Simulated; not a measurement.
Crystal: LaP.

```
La P
1.0
     0.00000    3.01250    3.01250
     3.01250    0.00000    3.01250
     3.01250    3.01250    0.00000
La P
1 1
Cartesian
  0.0000 0.0000 0.0000
  3.0125 3.0125 3.0125
```

| Quantity | Value |
| --- | --- |
| Program | unnamed code |
| Task | relaxation of cell and atoms |
| Functional | PBE0 |
| Potentials or basis | built-in PAW |
| Cutoff | 420 eV (not typed: the program's choice for these potentials) |
| k mesh | 4 × 4 × 4 |
| Occupations | fermi-dirac, width 0.05 eV |
| Spin | no spin polarisation |

At the start: volume 27.34 Å³/atom.

**Question.** How do energy, volume and symmetry change on relaxing?

**Answer.** It ends after 5 steps and the volume is 27.83 Å³/atom (+1.8 %); space group Fm-3m (No. 225, to 0.05 Å).

The path:
| step | energy change (eV) | largest force (eV/Å) | volume (Å³) |
| --- | --- | --- | --- |
| 1 | 0.0000 | 0.0000 | 54.68 |
| 2 | -0.0218 | 0.0000 | 55.77 |
| 3 | -0.0218 | 0.0000 | 55.59 |
| 4 | -0.0219 | 0.0000 | 55.67 |
| 5 | -0.0219 | 0.0000 | 55.67 |

Final structure:
```
La P
1.0
     0.00000    3.03060    3.03060
     3.03060    0.00000    3.03060
     3.03060    3.03060    0.00000
La P
1 1
Direct
  0.00000 0.00000 0.00000
  0.50000 0.50000 0.50000
```

Caveat: the k mesh is coarse (spacing up to 0.45 Å⁻¹), so the values aren't converged, least of all with exact exchange; the magnetic or orbital state may not be the lowest; the plane-wave basis is chosen anew once the cell has moved, so the energies of steps on either side of that aren't comparable; the PAW data sets come from PBE, with cores solved anew for the run's functional, which leaves a small shift of forces and pressure.

The PBE0 cell relaxation behind this (2 atoms in its input) took 30 s of wall time on one NVIDIA H100 GPU, with 2 threads of AMD EPYC 7R13 (Zen 3). The host was shared, and the program was a development build.
